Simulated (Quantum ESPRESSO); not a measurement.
# HfS2 (P-3m1) in Quantum ESPRESSO: reference runs

Aim: a first look at HfS2 with PBEsol, on the cell as given.

Program: Quantum ESPRESSO 7.5. These are calculated values, not measurements. Logs are shortened: lines on timing, memory, paths and dates and some standing lists are left out, and cuts for length are marked.

**1. The crystal as given**

Symmetry: P-3m1, No. 164, trigonal system. Conventional cell: a = 3.640 Å, b = 3.640 Å, c = 6.056 Å, α = 90.00°, β = 90.00°, γ = 120.00°. Hf (site symmetry -3m) has 6 S at 2.54 Å as nearest neighbours. S (site symmetry 3m) is surrounded by 3 Hf at 2.54 Å.

The cell is a database's computed one.

**2. Single point, PBEsol**

pw.in

```
&CONTROL
  calculation = 'scf'
  prefix = 'pwscf'
  outdir = './tmp'
  pseudo_dir = './pseudo'
  tprnfor = .true.
  tstress = .true.
  disk_io = 'low'
/
&SYSTEM
  ibrav = 0
  celldm(1) = 8
  nat = 3
  ntyp = 2
  ecutwfc = 45
  ecutrho = 360
  nbnd = 19
  occupations = 'smearing'
  smearing = 'fd'
  degauss = 0.00367493
/
&ELECTRONS
  conv_thr = 6d-10
  electron_maxstep = 120
  mixing_beta = 0.5
/
ATOMIC_SPECIES
Hf   178.4900 hf_pbesol_v1.uspp.F.UPF
S     32.0600 s_pbesol_v1.4.uspp.F.UPF
CELL_PARAMETERS alat
  0.8597460607263   0.0000000000000   0.0000000000000
 -0.4298730303632   0.7445619293869   0.0000000000000
  0.0000000000000   0.0000000000000   1.4304193248578
ATOMIC_POSITIONS crystal
Hf     0.0000000000    0.0000000000    0.0000000000
S      0.3333333333    0.6666666667    0.2360479500
S      0.6666666667    0.3333333333    0.7639520500
K_POINTS automatic
8 8 5 0 0 0
```

pp_density.in

```
&INPUTPP
  prefix = 'pwscf'
  outdir = './tmp'
  filplot = 'density.dat'
  plot_num = 0
/
&PLOT
  nfile = 1
  filepp(1) = 'density.dat'
  iflag = 3
  output_format = 6
  fileout = 'density.cube'
/
```

pp_potential.in

```
&INPUTPP
  prefix = 'pwscf'
  outdir = './tmp'
  filplot = 'potential.dat'
  plot_num = 11
/
&PLOT
  nfile = 1
  filepp(1) = 'potential.dat'
  iflag = 3
  output_format = 6
  fileout = 'potential.cube'
/
```

Potentials or basis: GBRV 1.5 PBEsol.

Started as:

```
> OMP_NUM_THREADS=1 mpirun -n 2 pw.x -nk 2 -in pw.in > pw.out
> OMP_NUM_THREADS=1 mpirun -n 1 pp.x -in pp_density.in > pp_density.out
> OMP_NUM_THREADS=1 mpirun -n 1 pp.x -in pp_potential.in > pp_potential.out
```

pw.out:

```text
This program is part of the open-source Quantum ESPRESSO suite
     for quantum simulation of materials; please cite
         "P. Giannozzi et al., J. Phys.:Condens. Matter 21 395502 (2009);
         "P. Giannozzi et al., J. Phys.:Condens. Matter 29 465901 (2017);
         "P. Giannozzi et al., J. Chem. Phys. 152 154105 (2020);
     in publications or presentations arising from this work. More details at

     Message from routine setup:
     using ibrav=0 with symmetry is DISCOURAGED, use correct ibrav instead

     K-points division:     npool     =       2
     Subspace diagonalization in iterative solution of the eigenvalue problem:
     a serial algorithm will be used

     G-vector sticks info
     --------------------
     sticks:   dense  smooth     PW     G-vecs:    dense   smooth      PW
     Sum        1159     583    169                54015    19135    3063

     Using Slab Decomposition

     bravais-lattice index     =            0
     lattice parameter (alat)  =       8.0000  a.u.
     unit-cell volume          =     468.8181 (a.u.)^3
     number of atoms/cell      =            3
     number of atomic types    =            2
     number of electrons       =        24.00
     number of Kohn-Sham states=           19
     kinetic-energy cutoff     =      45.0000  Ry
     charge density cutoff     =     360.0000  Ry
     scf convergence threshold =      6.0E-10
     mixing beta               =       0.5000
     number of iterations used =            8  plain     mixing
     Exchange-correlation= SLA  PW   PSX  PSC
                           (   1   4  10   8   0   0   0)

     celldm(1)=   8.000000  celldm(2)=   0.000000  celldm(3)=   0.000000
     celldm(4)=   0.000000  celldm(5)=   0.000000  celldm(6)=   0.000000

     crystal axes: (cart. coord. in units of alat)
               a(1) = (   0.859746   0.000000   0.000000 )
               a(2) = (  -0.429873   0.744562   0.000000 )
               a(3) = (   0.000000   0.000000   1.430419 )

     reciprocal axes: (cart. coord. in units 2 pi/alat)
               b(1) = (  1.163134  0.671536 -0.000000 )
               b(2) = (  0.000000  1.343072  0.000000 )
               b(3) = (  0.000000 -0.000000  0.699096 )

     PseudoPot. # 1 for Hf read from file:
     hf_pbesol_v1.uspp.F.UPF
     Pseudo is Ultrasoft + core correction, Zval = 12.0
     Generated by new atomic code, or converted to UPF format
     Using radial grid of  921 points,  8 beta functions with:
                l(1) =   0
                l(2) =   0
                l(3) =   0
                l(4) =   1
                l(5) =   1
                l(6) =   2
                l(7) =   2
                l(8) =   3
     Q(r) pseudized with  6 coefficients,  rinner =    1.200   1.200   1.200
                                                       1.200   1.200   1.200
                                                       1.200

     PseudoPot. # 2 for S  read from file:
     s_pbesol_v1.4.uspp.F.UPF
     Pseudo is Ultrasoft + core correction, Zval =  6.0
     Generated by new atomic code, or converted to UPF format
     Using radial grid of  907 points,  6 beta functions with:
                l(1) =   0
                l(2) =   0
                l(3) =   1
                l(4) =   1
                l(5) =   2
                l(6) =   2
     Q(r) pseudized with  8 coefficients,  rinner =    1.300   1.300   1.300
                                                       1.300   1.300

     atomic species   valence    mass     pseudopotential
     Hf               12.00   178.49000     Hf( 1.00)
     S                 6.00    32.06000     S ( 1.00)

     12 Sym. Ops., with inversion, found

   Cartesian axes

     site n.     atom                  positions (alat units)
         1        Hf     tau(   1) = (   0.0000000   0.0000000   0.0000000  )
         2        S      tau(   2) = (  -0.0000000   0.4963746   0.3376475  )
         3        S      tau(   3) = (   0.4298730   0.2481873   1.0927718  )

     number of k points=    40  Fermi-Dirac smearing, width (Ry)=  0.0037
                       cart. coord. in units 2pi/alat
        k(    1) = (   0.0000000   0.0000000   0.0000000), wk =   0.0062500
        k(    2) = (   0.0000000   0.0000000   0.1398191), wk =   0.0125000
        k(    3) = (   0.0000000   0.0000000   0.2796383), wk =   0.0125000
        k(    4) = (   0.0000000   0.1678840   0.0000000), wk =   0.0375000
        k(    5) = (   0.0000000   0.1678840   0.1398191), wk =   0.0375000
        k(    6) = (   0.0000000   0.1678840   0.2796383), wk =   0.0375000
[... 32 lines left out ...]
        k(   39) = (  -0.1453918   0.5875938  -0.1398191), wk =   0.0750000
        k(   40) = (  -0.1453918   0.5875938  -0.2796383), wk =   0.0750000

     Dense  grid:    54015 G-vectors     FFT dimensions: (  45,  45,  72)

     Smooth grid:    19135 G-vectors     FFT dimensions: (  30,  30,  50)

     Check: negative core charge=   -0.000005

     Initial potential from superposition of free atoms

     starting charge      21.9999, renormalised to      24.0000

     negative rho (up, down):  1.155E-01 0.000E+00
     Starting wfcs are   21 randomized atomic wfcs

     Self-consistent Calculation

     iteration #  1     ecut=    45.00 Ry     beta= 0.50
     Davidson diagonalization with overlap
     ethr =  1.00E-02,  avg # of iterations =  4.0

     negative rho (up, down):  1.108E-01 0.000E+00

     total energy              =    -206.73372228 Ry
     estimated scf accuracy    <       1.07481314 Ry

     iteration #  2     ecut=    45.00 Ry     beta= 0.50
     Davidson diagonalization with overlap
     ethr =  4.48E-03,  avg # of iterations =  2.0

     negative rho (up, down):  1.112E-01 0.000E+00

     total energy              =    -206.85481854 Ry
     estimated scf accuracy    <       0.20077275 Ry
[... 64 lines left out ...]
     iteration # 10     ecut=    45.00 Ry     beta= 0.50
     Davidson diagonalization with overlap
     ethr =  1.79E-10,  avg # of iterations =  3.0

     negative rho (up, down):  1.135E-01 0.000E+00

     total energy              =    -206.90879591 Ry
     estimated scf accuracy    <          7.4E-10 Ry

     iteration # 11     ecut=    45.00 Ry     beta= 0.50
     Davidson diagonalization with overlap
     ethr =  3.10E-12,  avg # of iterations =  4.7

     negative rho (up, down):  1.135E-01 0.000E+00

     End of self-consistent calculation

          k = 0.0000 0.0000 0.0000 (  2419 PWs)   bands (ev):

   -55.2375 -23.9146 -23.8019 -23.8019  -6.3207  -4.6459   2.0831   3.9146
     3.9146   6.6006   6.6346   6.6346   8.6475   8.6475   9.3221  12.0231
    12.2444  12.2444  12.4174

          k = 0.0000 0.0000 0.1398 (  2401 PWs)   bands (ev):

   -55.2375 -23.9146 -23.8019 -23.8019  -6.2706  -4.7382   2.3345   3.9234
     3.9234   6.0706   6.6033   6.6033   8.6369   8.6369   9.4537  12.3498
    12.3498  12.4226  12.6344

          k = 0.0000 0.0000 0.2796 (  2406 PWs)   bands (ev):

   -55.2375 -23.9147 -23.8019 -23.8019  -6.1770  -4.8976   2.8706   3.9380
     3.9380   5.2024   6.5533   6.5533   8.6197   8.6197   9.5602  12.5328
    12.5328  12.6987  13.6487
[... 43 lines left out ...]
          k = 0.0000 0.5037 0.1398 (  2383 PWs)   bands (ev):

   -55.2321 -23.9671 -23.8819 -23.8392  -5.2256  -4.6927   2.1982   3.3126
     4.1680   4.1991   5.5415   5.8221   7.9635  10.4470  10.6984  12.5140
    12.6659  13.4558  13.5378

          k = 0.0000 0.5037 0.2796 (  2387 PWs)   bands (ev):

   -55.2321 -23.9671 -23.8820 -23.8393  -5.1991  -4.7207   2.1561   3.1621
     4.1654   4.4498   5.5920   5.8934   7.8926  10.4773  10.6563  12.5260
    12.5670  13.0856  13.3607

          k = 0.0000-0.6715 0.0000 (  2384 PWs)   bands (ev):

   -55.2312 -23.9947 -23.8763 -23.8456  -5.0644  -4.6338   1.8402   3.8007
     4.2305   4.2648   4.9031   5.4288   7.9418  10.6962  10.7029  12.9635
    13.1456  13.1993  14.6132

          k = 0.0000-0.6715 0.1398 (  2376 PWs)   bands (ev):

   -55.2312 -23.9947 -23.8764 -23.8456  -5.0864  -4.6045   1.8100   3.5742
     4.1901   4.3292   5.2253   5.4928   7.9077  10.6993  10.7065  12.5506
    12.9750  13.5557  14.1362

          k = 0.0000-0.6715 0.2796 (  2392 PWs)   bands (ev):

   -55.2312 -23.9947 -23.8765 -23.8456  -5.1173  -4.5617   1.7580   3.3583
     4.1315   4.3794   5.5903   5.6853   7.8158  10.6928  10.7317  12.3669
    12.7400  13.1645  14.1463

          k = 0.1454 0.2518 0.0000 (  2397 PWs)   bands (ev):

   -55.2350 -23.8997 -23.8760 -23.8225  -5.8139  -4.7212   2.6937   3.4852
     4.0454   4.6233   5.5314   6.5058   8.8930   9.2042  10.1894  11.8057
    12.1282  14.0401  14.8090

          k = 0.1454 0.2518 0.1398 (  2389 PWs)   bands (ev):

   -55.2350 -23.8997 -23.8760 -23.8224  -5.7682  -4.7869   2.7956   3.4794
     4.0347   4.6679   5.5201   6.3361   8.9330   9.1346  10.3287  11.8708
    11.9275  14.2901  14.7861

          k = 0.1454 0.2518 0.2796 (  2389 PWs)   bands (ev):
[... 101 lines left out ...]
          k = 0.0000 0.5037-0.1398 (  2383 PWs)   bands (ev):

   -55.2321 -23.9671 -23.8819 -23.8392  -5.1342  -4.8068   2.3357   3.4515
     4.2486   4.2528   5.2143   5.4443   8.0294  10.4785  10.6214  12.8058
    12.8750  13.5969  14.5037

          k = 0.0000 0.5037-0.2796 (  2387 PWs)   bands (ev):

   -55.2321 -23.9671 -23.8820 -23.8393  -5.1398  -4.7941   2.2384   3.2217
     4.1953   4.5359   5.4904   5.5347   7.9467  10.4970  10.6091  12.6431
    12.7335  13.1992  13.8767

          k =-0.1454 0.4197-0.1398 (  2397 PWs)   bands (ev):

   -55.2327 -23.9371 -23.8863 -23.8450  -5.2560  -4.8384   2.9071   3.2121
     3.9105   4.3900   4.9633   5.7415   8.7476   9.6467  10.7730  11.9428
    12.9853  14.3133  14.9770

          k =-0.1454 0.4197-0.2796 (  2395 PWs)   bands (ev):

   -55.2327 -23.9371 -23.8864 -23.8450  -5.1921  -4.9063   2.7702   3.0743
     4.1587   4.5426   4.9882   5.7585   8.6712   9.6523  10.7617  11.9890
    12.4927  14.4469  14.5458

          k =-0.1454 0.5876-0.1398 (  2384 PWs)   bands (ev):

   -55.2312 -23.9793 -23.8766 -23.8613  -4.9948  -4.7119   2.1278   3.4204
     4.2184   4.4095   4.8289   5.1842   8.5355  10.3189  10.6796  12.3124
    13.2127  14.0373  14.4959

          k =-0.1454 0.5876-0.2796 (  2393 PWs)   bands (ev):

   -55.2312 -23.9793 -23.8767 -23.8614  -5.0291  -4.6690   2.0727   3.2330
     4.1736   4.4737   4.9754   5.4874   8.4034  10.3149  10.6964  12.2677
    13.1564  13.7965  13.9570

     the Fermi energy is     7.2410 ev

!    total energy              =    -206.90879592 Ry
     estimated scf accuracy    <          1.1E-10 Ry
     smearing contrib. (-TS)   =      -0.00000006 Ry
     internal energy E=F+TS    =    -206.90879586 Ry

     The total energy is F=E-TS. E is the sum of the following terms:
     one-electron contribution =     -58.37987480 Ry
     hartree contribution      =      36.58769790 Ry
     xc contribution           =     -91.99987849 Ry
     ewald contribution        =     -93.11674047 Ry

     convergence has been achieved in  11 iterations

     negative rho (up, down):  1.135E-01 0.000E+00

     Forces acting on atoms (cartesian axes, Ry/au):

     atom    1 type  1   force =    -0.00000000    0.00000000    0.00000000
     atom    2 type  2   force =    -0.00000000   -0.00000000   -0.00152047
     atom    3 type  2   force =     0.00000000    0.00000000    0.00152047

     Total force =     0.002150     Total SCF correction =     0.000030

     Computing stress (Cartesian axis) and pressure

     negative rho (up, down):  1.135E-01 0.000E+00
          total   stress  (Ry/bohr**3)                   (kbar)     P=      -16.42
  -0.00014903  -0.00000000   0.00000000          -21.92       -0.00        0.00
  -0.00000000  -0.00014903   0.00000000           -0.00      -21.92        0.00
   0.00000000   0.00000000  -0.00003673            0.00        0.00       -5.40

=------------------------------------------------------------------------------=
   JOB DONE.
=------------------------------------------------------------------------------=
```

Run time: 28 s. Hardware: 2 MPI ranks of Intel Xeon 6975P-C (Granite Rapids), shared host; peak memory 0.52 GiB.

What came out:

| Item | Value |
| --- | --- |
| Free energy | -2815.1376 eV |
| Pressure | -1.6 GPa |
| Largest force | 0.039 eV/Å |
| Band gap on the k mesh | 1.15 eV, indirect (least direct gap 1.86 eV) |

Forces on the atoms (eV/Å):
```
Hf   0.000  0.000  0.000
S    0.000  0.000 -0.039
S    0.000  0.000  0.039
```

Stress tensor (GPa, compression positive):
```
-2.19  0.00  0.00
 0.00 -2.19  0.00
 0.00  0.00 -0.54
```

Caveat: spin-orbit coupling is left out, which moves the levels of the heavy elements; an odd mesh through Γ misses points on the zone boundary, where band edges often lie; this functional lacks dispersion, which binds the layers, so the pressure and a relaxed spacing across them are unreliable.

**3. Against experiment**

Step 2. The gap isn't set beside the measured one, since this odd mesh misses points on the zone boundary.
